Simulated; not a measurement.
A plane-wave DFT run (scalar-relativistic PAW potentials unless the input names others): input and command.

```yaml
crystal:
  lattice:
    - [0.0, 1.9702486369, 1.9702486369]
    - [1.9702486369, 0.0, 1.9702486369]
    - [1.9702486369, 1.9702486369, 0.0]
  atoms:
    - { symbol: Ti, position: [0.0, 0.0, 0.0] }
basis:
  ecutwfc: 420
kpoints:
  mp_grid: { grid: [18, 18, 18] }
hamiltonian:
  xc: pbe
scf:
  occupations: { method: gaussian, width: 5.0 }
  max_iter: 75
output:
  forces: true
  eigenvalues: true
  stress: true
```

```bash
dft run input.yaml --threads 1 --pin off --max-ram 2560MiB --backend cpu --events-out ev --progress --plain --runs-dir out
```

Abridged log:
```
Basis set: ecut = 420 eV, 307 PW (Γ), exchange–correlation on 40×40×40 points (8 copies of the dense FFT grid, shifted against one another)
Bands: 15, of which v1, the nominal top of the filled ones, is band 6 counted from 1 (5 counted from 0)
Symmetry: 48 space group operations
k-points: 195 of 5832
SCF iter   1: F=—  HF=-2506.774108 eV  |F-HF|=—  |Δ(HF+E_count)|=         —  Δρ=6.73e-2  dr2=6.84e-1  ethr=1.77e-3  ⟨swp⟩=4.0  Hψ=12990  notcnv=0
SCF iter   2: F=—  HF=-2506.572607 eV  |F-HF|=—  |Δ(HF+E_count)|=   2.02e-1  Δρ=2.25e-2  dr2=4.17e-2  ethr=1.77e-3  ⟨swp⟩=2.2  Hψ=6338  notcnv=0
SCF iter   3: F=—  HF=-2506.554629 eV  |F-HF|=—  |Δ(HF+E_count)|=   1.80e-2  Δρ=6.70e-3  dr2=2.66e-3  ethr=3.47e-4  ⟨swp⟩=2.7  Hψ=5059  notcnv=0
SCF iter   4: F=—  HF=-2506.554287 eV  |F-HF|=—  |Δ(HF+E_count)|=   3.42e-4  Δρ=5.30e-4  dr2=2.17e-5  ethr=2.22e-5  ⟨swp⟩=1.0  Hψ=2925  notcnv=0
SCF iter   5: F=—  HF=-2506.554284 eV  |F-HF|=—  |Δ(HF+E_count)|=   3.50e-6  Δρ=8.58e-5  dr2=7.70e-7  ethr=1.81e-7  ⟨swp⟩=2.3  Hψ=4709  notcnv=0
SCF iter   6: F=-2506.554283 eV  HF=-2506.554283 eV  |F-HF|=3.72e-9  |Δ(HF+E_count)|=   2.77e-7  Δρ=6.44e-6  dr2=4.37e-9  ethr=8.33e-10  ⟨swp⟩=4.4  Hψ=11641  notcnv=0
SCF 1 converged in 6 iterations: F = -2506.554283 eV  dr2 = 4.37e-9
SCF converged after 6 iterations
Free energy (F): -2506.554283 eV
Harris-Foulkes:  -2506.554283 eV  (|F-HF|=3.72e-9)
Internal energy: -2494.972131 eV  (E = F + TS)
E sigma→0 (E₀):  -2500.763207 eV
Entropy (-TS):   -11.582152 eV (-11582.152 meV/atom)
Fermi energy:    15.401459 eV
--- Forces (eV/Å), atoms counted from 1 ---
  atom   1  Ti     0.00000000     0.00000000     0.00000000
--- Stress (GPa, compression-positive) ---
       60.456364       0.000000       0.000000
        0.000000      60.456364       0.000000
        0.000000       0.000000      60.456364
  P = ⅓ Tr σ = 60.4564 GPa (604.564 kbar)
```

Question: What should be changed?

Answer: The fault is a smearing of electronvolts (scf.occupations: {"method": "gaussian", "width": 0.1} → {"method": "gaussian", "width": 5.0}, the first being the value of the sound run). Setting it back cures it. The run converged all the same, with an energy at zero smearing 1.3 eV/atom below the reference's, pressure 60.46 GPa, largest force 0.000 eV/Å, no gap on the mesh, so convergence alone doesn't show that an input is right. A reference run from the same start on usual settings converged with pressure 16.99 GPa, largest force 0.000 eV/Å, no gap on the mesh.

It took 2.5 s on 1 thread of Intel(R) Xeon(R) Platinum 8488C (Sapphire Rapids), on a shared host, peak memory 0.37 GiB.